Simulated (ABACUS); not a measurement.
# BPO4 (I-4) in ABACUS: single point with PBEsol

Aim: the single point of BPO4 with PBEsol.

Program: ABACUS 3.10.1. These are calculated values, not measurements. Logs are shortened: lines on timing, memory, paths and dates and some standing lists are left out, and cuts for length are marked.

## (1) The crystal as given

Symmetry: I-4, No. 82, tetragonal system. The conventional cell has a = 4.332 Å, b = 4.332 Å, c = 6.640 Å, α = 90.00°, β = 90.00°, γ = 90.00°. P (site symmetry -4) is surrounded by 4 O at 1.54 Å. O (site symmetry 1) has 1 B at 1.44 Å and 1 P at 1.54 Å as nearest neighbours. B (site symmetry -4) has 4 O at 1.44 Å as nearest neighbours.

## (2) Single point, PBEsol

The input, run_abacus.py:

```python
"""ABACUS run from a structure file: ASE reads it, the script writes STRU, KPT and INPUT."""
import re
import subprocess
import spglib
from ase import Atoms
from ase.io import read
from ase.units import Bohr

atoms = read("BPO4.cif")
cell, frac, numbers = spglib.standardize_cell((atoms.cell[:], atoms.get_scaled_positions(), atoms.numbers), to_primitive=True, symprec=1e-4)
atoms = Atoms(numbers=numbers, cell=cell, scaled_positions=frac, pbc=True)  # the primitive cell
atoms = atoms[(-atoms.numbers).argsort(kind="stable")]  # ABACUS lists atoms element by element
pseudo = {'P': 'P.upf', 'O': 'O.upf', 'B': 'B.upf'}
orbital = {}
magmoms = None
kmesh = [7, 7, 7]
params = {
    'suffix': 'BPO4',
    'calculation': 'scf',
    'basis_type': 'pw',
    'pseudo_dir': './',
    'symmetry': 1,
    'dft_functional': 'pbesol',
    'ecutwfc': 84,
    'pseudo_rcut': 7,
    'nspin': 1,
    'nbands': 26,
    'ks_solver': 'dav',
    'smearing_method': 'fd',
    'smearing_sigma': 0.00367493,
    'scf_thr': 1e-08,
    'scf_nmax': 100,
    'mixing_type': 'broyden',
    'mixing_beta': 0.7,
    'cal_force': 1,
    'cal_stress': 1,
    'out_chg': 1,
    'out_pot': 2,
    'out_elf': 1,
}

symbols = atoms.get_chemical_symbols()
elements = list(dict.fromkeys(symbols))
lines = ["ATOMIC_SPECIES"] + [f"{e} {atoms.get_masses()[symbols.index(e)]:.4f} {pseudo[e]}" for e in elements]
if orbital:
    lines += ["", "NUMERICAL_ORBITAL"] + [orbital[e] for e in elements]
lines += ["", "LATTICE_CONSTANT", f"{1 / Bohr:.10f}", "", "LATTICE_VECTORS"]
lines += [" ".join(f"{x:.10f}" for x in v) for v in atoms.cell]
lines += ["", "ATOMIC_POSITIONS", "Direct"]
for e in elements:
    lines += ["", e, "0.0", str(symbols.count(e))]
    for i, p in enumerate(atoms.get_scaled_positions(wrap=False)):
        if symbols[i] == e:
            mag = "" if magmoms is None else " mag " + " ".join(str(x) for x in (magmoms[i] if isinstance(magmoms[i], list) else [magmoms[i]]))
            lines.append(" ".join(f"{x:.10f}" for x in p) + " 1 1 1" + mag)
open("STRU", "w").write("\n".join(lines) + "\n")
open("KPT", "w").write("K_POINTS\n0\nGamma\n%d %d %d 0 0 0\n" % tuple(kmesh))
open("INPUT", "w").write("INPUT_PARAMETERS\n" + "".join(f"{k:<20s}{v}\n" for k, v in params.items()))

done = subprocess.run(['mpirun', '-np', '4', 'abacus'])
if done.returncode:
    raise SystemExit(done.returncode)
log = open("OUT.BPO4/running_scf.log").read()
print("final energy (eV):", re.findall(r"FINAL_ETOT_IS (\S+)", log))
```

The input, BPO4.cif:

```cif
data_BPO4
_cell_length_a 4.33200000
_cell_length_b 4.33200000
_cell_length_c 6.64000000
_cell_angle_alpha 90.00000000
_cell_angle_beta 90.00000000
_cell_angle_gamma 90.00000000
_space_group_name_H-M_alt 'I-4'
_space_group_name_Hall 'I -4'
_space_group_IT_number 82
loop_
_space_group_symop_operation_xyz
'x,y,z'
'y,-x,-z'
'-x,-y,z'
'-y,x,-z'
'x+1/2,y+1/2,z+1/2'
'y+1/2,-x+1/2,-z+1/2'
'-x+1/2,-y+1/2,z+1/2'
'-y+1/2,x+1/2,-z+1/2'
loop_
_atom_site_label
_atom_site_type_symbol
_atom_site_symmetry_multiplicity
_atom_site_Wyckoff_symbol
_atom_site_fract_x
_atom_site_fract_y
_atom_site_fract_z
_atom_site_occupancy
P1 P 2 a 0.0000000000 0.0000000000 0.0000000000 1
O1 O 8 g 0.2400000000 0.6380000000 0.3690000000 1
B1 B 2 c 0.0000000000 0.5000000000 0.2500000000 1
```

Potentials or basis: PseudoDojo NC SR 0.4.1 PBE standard, plane waves.

Command:

```console
OMP_NUM_THREADS=1 python run_abacus.py > log
```

running log:

```text
ABACUS v3.10.1

               Atomic-orbital Based Ab-initio Computation at UStc

 ------------------------------------------------------------------------------------

 READING GENERAL INFORMATION
                           global_out_dir = OUT.BPO4/
                           global_in_card = INPUT
                               pseudo_dir = ./
                              orbital_dir =
                                    DSIZE = 4
                                    GSIZE = 1

 READING UNITCELL INFORMATION
                                    ntype = 3
                  lattice constant (Bohr) = 1.88973
              lattice constant (Angstrom) = 1

 READING ATOM TYPE 1
                               atom label = P
                      L=0, number of zeta = 1
                      L=1, number of zeta = 1
                      L=2, number of zeta = 1
             number of atom for this type = 1

 READING ATOM TYPE 2
                               atom label = O
                      L=0, number of zeta = 1
                      L=1, number of zeta = 1
                      L=2, number of zeta = 1
             number of atom for this type = 4

 READING ATOM TYPE 3
                               atom label = B
                      L=0, number of zeta = 1
                      L=1, number of zeta = 1
                      L=2, number of zeta = 1
             number of atom for this type = 1

                        TOTAL ATOM NUMBER = 6
DIRECT COORDINATES
    atom                   x                   y                   z     mag                  vx                  vy                  vz
taud_P1            0.0000000000        0.0000000000        0.0000000000  0.0000        0.0000000000        0.0000000000        0.0000000000
taud_O1            0.0070000000        0.6090000000        0.8780000000  0.0000        0.0000000000        0.0000000000        0.0000000000
taud_O2            0.3910000000        0.2690000000        0.3980000000  0.0000        0.0000000000        0.0000000000        0.0000000000
taud_O3            0.7310000000        0.1290000000        0.1220000000  0.0000        0.0000000000        0.0000000000        0.0000000000
taud_O4            0.8710000000        0.9930000000        0.6020000000  0.0000        0.0000000000        0.0000000000        0.0000000000
taud_B1            0.7500000000        0.2500000000        0.5000000000  0.0000        0.0000000000        0.0000000000        0.0000000000

                          Volume (Bohr^3) = 420.447
                             Volume (A^3) = 62.3038

 Lattice vectors: (Cartesian coordinate: in unit of a_0)
               -2.166              +2.166               +3.32
               +2.166              -2.166               +3.32
               +2.166              +2.166               -3.32
 Reciprocal vectors: (Cartesian coordinate: in unit of 2 pi/a_0)
                   +0            +0.23084           +0.150602
             +0.23084                  +0           +0.150602
[... 255 lines left out ...]
WARNING: norm of atomic wavefunction # 2 of atomic type P is 0.998948, renormalized

 number of pseudo atomic orbitals for O is 2
WARNING: norm of atomic wavefunction # 2 of atomic type O is 0.999977, renormalized

 number of pseudo atomic orbitals for B is 2
WARNING: norm of atomic wavefunction # 1 of atomic type B is 0.999868, renormalized
WARNING: norm of atomic wavefunction # 2 of atomic type B is 0.997328, renormalized

 -------------------------------------------
 SELF-CONSISTENT
 -------------------------------------------
                                 init_chg = atomic

 PW ALGORITHM --------------- ION=   1  ELEC=   1--------------------------------

 Density error is 0.985105200073
                          Error Threshold = 0.01
----------------------------------------------------------
     Energy           Rydberg                 eV
----------------------------------------------------------
 E_KohnSham     -151.5688041801      -2062.1993758962
 E_Harris       -143.9580226306      -1958.6493805897
 E_Fermi        0.2868762768         3.9031519851
----------------------------------------------------------
[... 75 lines left out ...]
 Density error is 6.3214170017e-10
                          Error Threshold = 5.83311959521e-11
----------------------------------------------------------
     Energy           Rydberg                 eV
----------------------------------------------------------
 E_KohnSham     -151.9049133668      -2066.7723759848
 E_KS(sigma->0) -151.9049133668      -2066.7723759848
 E_Harris       -151.9047517031      -2066.7701764378
 E_band         -10.4096706392       -141.6308349964
 E_one_elec     -67.0368435165       -912.0830477590
 E_Hartree      50.9968876078        693.8482517322
 E_xc           -40.1174997676       -545.8265863534
 E_Ewald        -95.7474576905       -1302.7109936046
 E_entropy(-TS) 0.0000000000         0.0000000000
 E_descf        0.0000000000         0.0000000000
 E_exx          0.0000000000         0.0000000000
 E_Fermi        0.3836467539         5.2197818720
----------------------------------------------------------

 charge density convergence is achieved
 final etot is -2066.772376 eV
 EFERMI = 5.219781872 eV
The vacuum level is 7.4136282448 eV

 STATE ENERGY(eV) AND OCCUPATIONS    NSPIN == 1
 1/52 kpoint (Cartesian) = 0.0000 0.0000 0.0000 (1376 pws)
       1       -18.2330     0.00583090
       2       -14.8084     0.00583090
       3       -14.8084     0.00583090
       4       -14.6081     0.00583090
       5       -8.07685     0.00583090
       6       -4.26454     0.00583090
[... 158 lines left out ...]
      25        18.2800        0.00000
      26        19.2021        0.00000

[... levels at 46 further k points ...]

------------------------------------------------------------------------------------------
 TOTAL-FORCE (eV/Angstrom)
------------------------------------------------------------------------------------------
                        P1         0.0000000000         0.0000000000         0.0000000000
                        O1         0.8122266371         0.3428166399         0.9461083984
                        O2         0.3428166399        -0.8122266371        -0.9461083984
                        O3        -0.8122266371        -0.3428166399         0.9461083984
                        O4        -0.3428166399         0.8122266371        -0.9461083984
                        B1         0.0000000000         0.0000000000         0.0000000000
------------------------------------------------------------------------------------------

----------------------------------------------------------------
 TOTAL-STRESS (KBAR)
----------------------------------------------------------------
        48.4528361918         0.0000000000        -0.0000000000
        -0.0000000000        48.4528361918        -0.0000000000
        -0.0000000000        -0.0000000000        39.3318316637
----------------------------------------------------------------
 TOTAL-PRESSURE: 45.412501 KBAR

 --------------------------------------------
 !FINAL_ETOT_IS -2066.7723759848067857 eV
 --------------------------------------------
```

Wall time 43 s (4 MPI ranks of Intel Xeon 6975P-C (Granite Rapids), shared host); peak memory 0.4 GiB.

What came out:

* Free energy: -2066.7724 eV
* Pressure: 4.5 GPa
* Largest force: 1.293 eV/Å
* Band gap on the k mesh: 7.39 eV, indirect (least direct gap 7.59 eV)

Forces on the atoms (eV/Å):
```
P    0.000  0.000  0.000
O    0.812  0.343  0.946
O    0.343 -0.812 -0.946
O   -0.812 -0.343  0.946
O   -0.343  0.812 -0.946
B    0.000  0.000  0.000
```

Stress tensor (GPa, compression positive):
```
4.85 0.00 0.00
0.00 4.85 0.00
0.00 0.00 3.93
```

Caveat: the potentials were made for another functional, which shifts forces and pressure; an odd mesh through Γ misses points on the zone boundary, where band edges often lie.
